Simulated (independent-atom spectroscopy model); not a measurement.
# K₂S₃: photoelectron survey

Material: K₂S₃, density 2.139 g/cm³ (from a cell in the Crystallography Open Database). Peak areas are calculated for a homogeneous solid (computed cross sections, dipole angular factors, TPP-2M paths, tabulated binding energies of the elements, no chemical shifts). The TPP-2M gap parameter is set to 0, which shortens the paths if the solid is an insulator. Listed are full shells bound by more than 14 eV, with kinetic energy above 150 eV and area above 1 % of the strongest (a doublet is listed only if both partners pass the cuts on binding and kinetic energy, and then whole if its stronger partner passes 1 %); Auger lines and the 2s levels of N, O and F are left out, and shallow levels are bands in real solids.

Conditions: photon energy 1253.6 eV, 90° between source and analyser.

| binding energy (eV) | assignment | relative intensity |
| --- | --- | --- |
| 18.3 | K 3p | 16.3 |
| 34.8 | K 3s | 12.7 |
| 162.5 | S 2p3/2 | 69.4 |
| 163.6 | S 2p1/2 | 35.4 |
| 230.9 | S 2s | 84.6 |
| 294.6 | K 2p3/2 | 100.0 |
| 297.3 | K 2p1/2 | 51.0 |
| 378.6 | K 2s | 78.3 |

Question: How do the shares of the listed intensity compare with the atomic fractions?

Answer: K: 57.7 % of the intensity, 40.0 % of the atoms; S: 42.3 % of the intensity, 60.0 % of the atoms. Subshell cross sections and mean free paths differ from peak to peak.
